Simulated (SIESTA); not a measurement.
Set up this calculation in SIESTA 5.4.2, as the native input.

- Task: band structure
- Functional: PBEsol
- Potentials or basis: PseudoDojo 0.4 standard with PseudoDojo 3+ lanthanides (4f in the core) (PBE and PBEsol files)
- Basis: TZP (energy shift 0.003 Ry; two zetas on semicore shells)
- Grid cutoff: 800 Ry
- Energy shift: 0.003 Ry
- k mesh: 8 × 8 × 7
- Occupations: fermi-dirac, width 0.05 eV
- Spin: collinear spin, ferromagnetic start
- Starting moments: [3.0, 0.0, 0.0] μB

ErSi2:

```
Er Si
1.0
     4.07007    0.00000    0.00000
    -2.03504    3.52478    0.00000
     0.00000    0.00000    3.86153
Er Si
1 2
Direct
  0.00000 0.00000 0.00000
  0.33333 0.66667 0.50000
  0.66667 0.33333 0.50000
```

The cell comes from a database or a generator and needn't be the stable form of this composition.

One way to write it, as run:

ErSi2.fdf

```
SystemName                      ErSi2
SystemLabel                     ErSi2
NumberOfSpecies                 2
NumberOfAtoms                   3
%block ChemicalSpeciesLabel
  1  68 Er
  2  14 Si
%endblock ChemicalSpeciesLabel

LatticeConstant                 1.0 Ang
%block LatticeVectors
     4.0700706060     0.0000000000     0.0000000000
    -2.0350353030     3.5247845400     0.0000000000
     0.0000000000     0.0000000000     3.8615268000
%endblock LatticeVectors
AtomicCoordinatesFormat         Fractional
%block AtomicCoordinatesAndAtomicSpecies
     0.0000000000     0.0000000000     0.0000000000  1  Er
     0.3333333333     0.6666666667     0.5000000000  2  Si
     0.6666666667     0.3333333333     0.5000000000  2  Si
%endblock AtomicCoordinatesAndAtomicSpecies

%block kgrid.MonkhorstPack
    8   0   0  0.0
    0   8   0  0.0
    0   0   7  0.0
%endblock kgrid.MonkhorstPack
XC.Functional                   GGA
XC.Authors                      PBEsol
PAO.BasisSize                   TZP
PAO.EnergyShift                 0.003 Ry
Mesh.Cutoff                     800 Ry
Spin                            polarized
%block DM.InitSpin
    1   3.000
    2   0.000
    3   0.000
%endblock DM.InitSpin
OccupationFunction              FD
ElectronicTemperature           0.05 eV
MaxSCFIterations                200
SCF.MustConverge                false
SCF.Mixer.Method                Pulay
SCF.Mixer.Weight                0.1
SCF.Mixer.History               10
SCF.DM.Tolerance                5.0e-05
SCF.H.Tolerance                 1.0e-03 eV
WriteForces                     true
Charge.Mulliken                 end
BandLinesScale                  ReciprocalLatticeVectors
%block BandLines
    1    0.000000   0.000000   0.000000  \Gamma
   10    0.500000   0.000000   0.000000  M
    6    0.333333   0.333333   0.000000  K
   11    0.000000   0.000000   0.000000  \Gamma
    9    0.000000   0.000000   0.500000  A
   10    0.500000   0.000000   0.500000  L
    6    0.333333   0.333333   0.500000  H
   11    0.000000   0.000000   0.500000  A
    1    0.500000   0.000000   0.500000  L
    9    0.500000   0.000000   0.000000  M
    1    0.333333   0.333333   0.000000  K
    9    0.333333   0.333333   0.500000  H
%endblock BandLines
%block SyntheticAtoms
  1
  6 6 5 5
  2.0 0.0 1.0 0.0
%endblock SyntheticAtoms
%block PAO.Basis
  Er 5
  n=5 0 2
    3.497 0.000
  n=6 0 3
    8.378 0.000 0.000
  n=5 1 2
    4.240 0.000
  n=6 1 1
    8.378
  n=5 2 3
    8.686 0.000 0.000
%endblock PAO.Basis
```

Potentials or basis: PseudoDojo 0.4 standard with PseudoDojo 3+ lanthanides (4f in the core) (PBE and PBEsol files), TZP (energy shift 0.003 Ry; two zetas on semicore shells).

The run is started by

```sh
$ siesta < ErSi2.fdf > ErSi2.out 2>&1
```

It gave:

```yaml
Pressure: -2.0 GPa
Band_gap_on_the_k_mesh: none (metal or under the smearing width)
Net_moment: 0.00 μB per cell
```

Caveat: the magnetic or orbital state may not be the lowest; the potentials were made for another functional, which shifts forces and pressure; short orbitals over semicore shells can move pressures by several GPa; spin-orbit coupling is left out, which moves the levels of the heavy elements; the 4f electrons are frozen in the core as for a trivalent ion, so they carry no moment and show no levels; the basis of atomic orbitals isn't converged, which shifts pressures, moduli and gaps.

Run time: 4.9 min on 1 thread of Intel(R) Xeon(R) 6975P-C (Granite Rapids) (shared host), peak memory 0.59 GiB.
